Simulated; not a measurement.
# TlCuO2: what symmetry allows forces and stress to be

```xyz
8
Lattice="3.5370 0.0000 0.0000 -1.7685 3.0632 0.0000 0.0000 0.0000 11.7717" Properties=species:S:1:pos:R:3 pbc="T T T"
Tl    0.0000    0.0000    5.8858
Tl    0.0000    0.0000    0.0000
Cu    0.0000    2.0421    2.9429
Cu    1.7685    1.0211    8.8288
O     0.0000    2.0421    4.7597
O     1.7685    1.0211   11.0205
O     0.0000    2.0421    1.1262
O     1.7685    1.0211    7.0120
```

Method: DFT PBE, scalar-relativistic, plane waves, PAW.

Cutoff 420 eV; k points 12×12×4 on the computed 8-atom cell (Γ-centred); Gaussian smearing, width 0.10 eV; no spin polarisation.

This distorted cell has space group P3m1, with 6 operations.

Task: Without a calculation: in which directions can each atom feel a force?

Result: A force must be left unchanged by every operation that keeps its atom in place, so it lies in the space that those operations leave fixed. Atoms that the group maps onto each other feel forces of one size.
```json
{"atom": "Tl1", "site symmetry": "3m.", "operations at the site": "6", "equivalent to atom": "1", "allowed force (Cartesian)": "along (0.00, 0.00, 1.00)"}
{"atom": "Tl2", "site symmetry": "3m.", "operations at the site": "6", "equivalent to atom": "2", "allowed force (Cartesian)": "along (0.00, 0.00, 1.00)"}
{"atom": "Cu3", "site symmetry": "3m.", "operations at the site": "6", "equivalent to atom": "3", "allowed force (Cartesian)": "along (0.00, 0.00, 1.00)"}
{"atom": "Cu4", "site symmetry": "3m.", "operations at the site": "6", "equivalent to atom": "4", "allowed force (Cartesian)": "along (0.00, 0.00, 1.00)"}
{"atom": "O5", "site symmetry": "3m.", "operations at the site": "6", "equivalent to atom": "5", "allowed force (Cartesian)": "along (0.00, 0.00, 1.00)"}
{"atom": "O6", "site symmetry": "3m.", "operations at the site": "6", "equivalent to atom": "6", "allowed force (Cartesian)": "along (0.00, 0.00, 1.00)"}
{"atom": "O7", "site symmetry": "3m.", "operations at the site": "6", "equivalent to atom": "7", "allowed force (Cartesian)": "along (0.00, 0.00, 1.00)"}
{"atom": "O8", "site symmetry": "3m.", "operations at the site": "6", "equivalent to atom": "8", "allowed force (Cartesian)": "along (0.00, 0.00, 1.00)"}
```

That leaves 8 independent force components of 24, tied by 1 condition that the forces sum to zero, so 7 remain. A relaxation in this cell that keeps the symmetry moves the atoms in these directions alone.

Task: And the stress tensor?

Result: It must be invariant under the point group, which leaves 2 independent components: yz, xz, xy vanish; xx = yy.

Task: Do the computed values obey this?

Result: Yes. Forces (eV/Å):
```
Tl1  0.000  0.000 -0.206
Tl2  0.000  0.000  1.464
Cu3  0.000  0.000 -0.162
Cu4  0.000  0.000  1.543
O5   0.000  0.000  0.038
O6   0.000  0.000 -3.679
O7   0.000  0.000  0.682
O8   0.000  0.000  0.320
```

Stress (GPa, compression positive, xx yy zz yz xz xy): 4.28 4.28 -1.93 0.00 0.00 0.00. The program imposes the same operations on density, forces and stress, so this confirms the analysis and is no independent test of the calculation.

Spin–orbit coupling is left out, which can shift energies with elements as heavy as these.

Time and hardware: the PBE single point behind this (8 atoms in its input) took 43 s of wall time on one thread (processor not recorded). The command was `dft run input.yaml --threads 1 --pin off --max-ram 2560MiB --backend cpu --events-out ev --progress --plain --runs-dir out`. The program was a development build.
